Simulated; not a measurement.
**Zone-centre modes in MgCdTe2**

These are results of DFT PBEsol, scalar-relativistic, plane waves, PAW, not measurements. The runs took a 420 eV cutoff, a Γ-centred 6×6×6 mesh and Gaussian smearing (0.05 eV). No spin polarisation.

Zero of the scan (relaxed at this level; it needn't be the usual structure):

```
CELL_PARAMETERS angstrom
2.28880 1.32144 7.44274
-2.28880 1.32144 7.44274
0.00000 -2.64288 7.44274
ATOMIC_POSITIONS crystal
Mg 0.50076 0.50076 0.50076
Cd 0.99966 0.99966 0.99966
Te 0.87382 0.87382 0.87382
Te 0.37577 0.37577 0.37577
```

Harmonic modes by finite displacements of 0.02 Å, without the LO–TO term.

Question: At this geometry, is the structure stable against these modes?

Answer: Yes: no mode is imaginary beyond 10 cm⁻¹, and only the three translations lie near zero.

Question: List the wavenumbers in cm⁻¹.

Answer: 0, 0, 0, 32, 32, 113, 141, 141, 141, 240, 240, 248.

Cost: 1 run of about 3.8 core-minutes, on Arm Neoverse V1 (shared hosts).